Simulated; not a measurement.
## How many states can DFT+U reach in LiMnO₂ (Pmmn)?

All numbers are calculated (PBE+U, U_eff = 5.0 eV (Dudarev form) on Mn d, fully localised double counting, scalar-relativistic datasets, 420 eV, PAW set soft_2, 7×4×4 mesh, Gaussian smearing of 0.05 eV) with a plane-wave PAW code.

```xyz
8
Lattice="2.8050 0.0000 0.0000 0.0000 4.5720 0.0000 0.0000 0.0000 5.7570" Properties=species:S:1:pos:R:3 pbc="T T T"
Li    1.4025    2.2860    5.0316
Li    0.0000    0.0000    0.7254
Mn    1.4025    2.2860    2.1030
Mn    0.0000    0.0000    3.6540
O     1.4025    0.0000    4.9280
O     0.0000    2.2860    0.8290
O     1.4025    0.0000    2.2913
O     0.0000    2.2860    3.4657
```

The structure is that of a cell as deposited in COD, unrelaxed.

Cell and atoms stay fixed, and the cell was started in 11 ways, without spin–orbit coupling. The starts were built for 4 d electrons on Mn, a formal count that the converged states needn't keep. Starting moments of the plain starts: Mn3 4.00; Mn4 -4.00 μB (atoms counted from 1).

Energies count from the lowest free state found; constrained states (a lock kept on the moments, or spin off) can lie above or below free ones. A natural orbital (eigenvector of a shell's occupation matrix) is counted as filled above 0.75 (0.9 in a metal) and as partly filled from 0.35 up to that; ↑ and ↓ are the spin channels.

| state | reached from | ΔE (meV/atom) | gap (eV) | P (GPa) | cell spin moment (μB) | site spin moments (μB) | shell filling | Hubbard energy (eV/cell) | flags |
| --- | --- | --- | --- | --- | --- | --- | --- | --- | --- |
| 1 | from atoms, symmetry kept, no search; from atoms, default search; random orbitals: pairs of harmonics, high spin (draw 3); 6 more | 0.0 | 1.43 | 8.9 | 0.00 | Mn 3.33, -3.33; O 0.11, -0.11 | Mn 4↑(+1 partly) 0↓, 5.07 e; Mn 0↑ 4↓(+1 partly), 5.07 e | 3.84 | – |
| 2 | random orbitals: pairs of harmonics, lower spin (3+1, 2+2 electrons) (draw 8) | 351.1 | 2.23 | 2.2 | 2.00 | Mn 1.69 | Mn 3↑(+1 partly) 1↓, 5.16 e; Mn 2↑(+1 partly) 2↓, 5.18 e | 4.52 | occupations loosely converged |
| 3 | random orbitals: single harmonics, lower spin (2+2 electrons) (draw 4) | 488.4 | metal | 3.3 | -1.11 | Mn -1.65, 0.74; O -0.07 | Mn 1↑ 3↓(+1 partly), 5.11 e; Mn 2↑(+1 partly) 1↓(+1 partly), 5.29 e | 4.94 | possible saddle point |

The lowest free state (state 1) has 4 d electrons in filled orbitals, 4 of them unpaired, the high-spin filling, a gap of 1.43 eV. Its natural occupations are Mn3 spin up: 0.49 0.99 1.00 1.00 1.00; Mn3 spin down: 0.06 0.07 0.08 0.12 0.26; Mn4 spin up: 0.06 0.07 0.08 0.12 0.26; Mn4 spin down: 0.49 0.99 1.00 1.00 1.00. Since all bands are wholly filled or empty, the fractional occupations (0.08, 0.12, 0.26, 0.49) come from mixing of the shell with the neighbours' orbitals (covalency), not from partly filled bands.

State 2 lies 351.1 meV/atom higher, or 2.81 eV per cell. It has a gap of 2.23 eV and a whole-number cell moment of 2 μB, as a collinear insulator must have; natural occupations Mn3 spin up: 0.18 0.40 0.99 1.00 1.00; Mn3 spin down: 0.08 0.09 0.12 0.30 0.99; Mn4 spin up: 0.10 0.15 0.35 0.99 1.00; Mn4 spin down: 0.11 0.14 0.35 0.99 1.00. On Mn4, N↑ − N↓ is 0.00 in size in state 2 against 3.88 in state 1: with fewer parallel spins, state 2 lacks part of the exchange energy behind Hund's first rule. With J = 0 the Hubbard energy is (U/2) Σ λ(1 − λ), a penalty on fractional natural occupations. The sums Σ λ(1 − λ) over the cell's shells are 1.54 for state 1 and 1.81 for state 2, which at U/2 = 2.50 eV give 3.84 and 4.52 eV per cell. Of the difference of 2.81 eV per cell, the Hubbard term gives 0.68 eV and all other terms 2.13 eV, so the Hubbard term itself makes little of it, though U shapes both states. The other terms are taken on each state's own density, so they aren't the result of a run without U.

State 3 lies 488.4 meV/atom higher, or 3.91 eV per cell. It has no gap on the mesh (a metal); natural occupations Mn3 spin up: 0.08 0.09 0.14 0.31 1.00; Mn3 spin down: 0.10 0.42 0.98 1.00 1.00; Mn4 spin up: 0.07 0.33 0.67 1.00 1.00; Mn4 spin down: 0.09 0.12 0.30 0.73 1.00. On Mn4, N↑ − N↓ is 0.83 in size in state 3 against 3.88 in state 1: with fewer parallel spins, state 3 lacks part of the exchange energy behind Hund's first rule. Its Hubbard energy is 4.94 eV per cell, against 3.84 eV in state 1. Of the difference of 3.91 eV per cell, the Hubbard term gives 1.10 eV and all other terms 2.81 eV.

Every start opposed the Mn moments, so their parallel order wasn't tried.

Opposed moments on the two ions of this cell turn none of the 2 nearest magnetic neighbours at 2.81 Å against each other, so an order that turns all of them can't form here.

In the lowest free state the fixed cell carries a pressure of 8.9 GPa and forces up to 0.77 eV/Å; relaxing would change energies and could change the order of close states.

A still lower state can't be excluded. For metallic states the mesh is coarse, so energy differences carry some meV/atom. U is one value of a scan, not fitted to this compound, so the states needn't resemble the real material's. Gaps are Kohn–Sham gaps over the k-mesh alone and may be smaller between its points. Site moments are integrated in small spheres and here fall short of the shell's N↑ − N↓.

Timing: 11 timed runs behind this (inputs of 8 atoms) took 11 s to 4.6 min of wall time each (median 33 s), on 4 threads of Arm Neoverse V1. Launch command: `dft run input.yaml --threads 4 --pin off --max-ram 6144MiB --backend cpu --events-out ev --progress --plain --runs-dir out`. The hosts were shared, and the program was a development build.
